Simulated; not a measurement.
YTe: from pressures at one cell to lattice constants

```cif
data_structure
_symmetry_space_group_name_H-M 'Fm-3m'
_symmetry_Int_Tables_number 225
_cell_length_a 6.0950
_cell_length_b 6.0950
_cell_length_c 6.0950
_cell_angle_alpha 90.000
_cell_angle_beta 90.000
_cell_angle_gamma 90.000
_cell_volume 226.42
loop_
_atom_site_label
_atom_site_type_symbol
_atom_site_symmetry_multiplicity
_atom_site_Wyckoff_symbol
_atom_site_fract_x
_atom_site_fract_y
_atom_site_fract_z
_atom_site_occupancy
Y1 Y 4 a 0.00000 0.00000 0.00000 1
Te1 Te 4 b 0.50000 0.00000 0.00000 1
```

The runs use the primitive cell with vectors (0.000, 3.047, 3.047), (3.047, 0.000, 3.047), (3.047, 3.047, 0.000) Å, to which the k mesh refers.

The cell is COD entry 9008769, as deposited and not checked against the literature; nothing was relaxed.

Spin polarisation is left out, and whether a magnetic state lies lower isn't shown here.

No spin–orbit coupling, which matters for the heavy atoms here.

All-electron LAPW, scalar-relativistic.

The runs use a Γ-centred 12×12×12 k mesh, Fermi–Dirac smearing of 0.05 eV, basis error target 0.5 meV/atom, no spin polarisation.

With PBE, a Birch–Murnaghan fit over five volumes gives V0 = 29.34 Å³/atom, B0 = 62.0 GPa and B0′ = 4.32. At the listed cell (28.30 Å³/atom) the functionals give these pressures:

```tsv
functional	P (GPa)
PBE	2.42
LDA	-2.26
PBEsol	-0.50
r²SCAN	2.44
```

Task: Taking the stiffness at this cell, B = B0 + B0′P = 72.4 GPa, to hold for all functionals, estimate each one's zero-pressure volume for this shape.

Result: Murnaghan's form from the cell, V0 = V (1 − B0′P/B)^(−1/B0′), gives LDA 27.49, PBEsol 28.11, r²SCAN 29.35 Å³/atom, against 29.34 for PBE; in length, LDA -2.2 %, PBEsol -1.4 %, r²SCAN 0.0 % from PBE. Each functional's own stiffness differs, by 20 to 30 % at times, and the shifts of volume are uncertain by as much.

Task: A second LDA run at V/V(cell) = 0.96 gives 0.59 GPa. Use both LDA points to improve its estimate.

Result: The mean modulus over that step is −ΔP/Δln V = 70 GPa. A Murnaghan curve with the same B0′ through both points has B0 = 73 GPa and V0 = 27.39 Å³/atom, which replaces the first estimate of 27.49.

Task: A second PBEsol run at V/V(cell) = 0.96 gives 2.47 GPa. Use both PBEsol points to improve its estimate.

Result: The mean modulus over that step is −ΔP/Δln V = 73 GPa. A Murnaghan curve with the same B0′ through both points has B0 = 69 GPa and V0 = 28.09 Å³/atom, which confirms the first estimate of 28.11.

Run times: 10 timed runs behind this (inputs of 2 atoms) needed 9.1 to 41 s of wall time each (median 19 s), on one thread (processor not recorded). Launch command: `dft run input.yaml --threads 1 --pin off --max-ram 2048MiB --backend cpu --events-out ev --progress --plain --runs-dir out`. The program was a development build.
